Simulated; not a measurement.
MnIr:

```xyz
2
Lattice="2.7259 0.0000 0.0000 0.0000 2.7259 0.0000 0.0000 0.0000 3.6430" Properties=species:S:1:pos:R:3 pbc="T T T"
Ir    0.0000    0.0000    0.0000
Mn    1.3629    1.3629    1.8215
```

```yaml
Program: an electronic-structure code
Task: relaxation of cell and atoms
Functional: revPBE
Potentials_or_basis: built-in PAW
Cutoff: "420 eV (not typed: the program's choice for these potentials)"
k_mesh: 10 × 10 × 7
Occupations: fermi-dirac, width 0.05 eV
Spin: collinear spin, ferromagnetic start
Starting_moments: "[0.6, 4.0] μB"
```

At the start: volume 13.53 Å³/atom.

**Question.** Where does the relaxation end?

**Answer.** It ends after 5 steps and the volume is 13.15 Å³/atom (-2.8 %); space group P4/mmm (No. 123, to 0.05 Å); moment 1.47 μB per cell.

Step by step:
| step | energy change (eV) | largest force (eV/Å) | volume (Å³) |
| --- | --- | --- | --- |
| 1 | 0.0000 | 0.0000 | 27.07 |
| 2 | -0.0221 | 0.0000 | 25.91 |
| 3 | -0.0294 | 0.0000 | 26.32 |
| 4 | -0.0295 | 0.0000 | 26.30 |
| 5 | -0.0290 | 0.0000 | 26.30 |

Final structure:
```cif
data_structure
_symmetry_space_group_name_H-M 'P 1'
_symmetry_Int_Tables_number 1
_cell_length_a 2.6732
_cell_length_b 2.6732
_cell_length_c 3.6806
_cell_angle_alpha 90.000
_cell_angle_beta 90.000
_cell_angle_gamma 90.000
_cell_volume 26.30
loop_
_atom_site_label
_atom_site_type_symbol
_atom_site_fract_x
_atom_site_fract_y
_atom_site_fract_z
_atom_site_occupancy
Ir1 Ir 0.00000 0.00000 0.00000 1
Mn1 Mn 0.50000 0.50000 0.50000 1
```

Caveat: the plane-wave basis is chosen anew once the cell has moved, so the energies of steps on either side of that aren't comparable; the PAW data sets come from PBE, with cores solved anew for the run's functional, which leaves a small shift of forces and pressure; the starting moments weren't kept.

The revPBE cell relaxation behind this (2 atoms in its input) took 59 s of wall time on 2 threads of Intel Xeon at 2.5 GHz (Skylake/Cascade Lake), with a peak memory of 0.42 GiB. Command: `dft run input.yaml --threads 2 --pin off --max-ram 5632MiB --backend cpu --events-out ev --progress --plain --runs-dir out`. The host was shared, so the time is rough. The program was a development build.
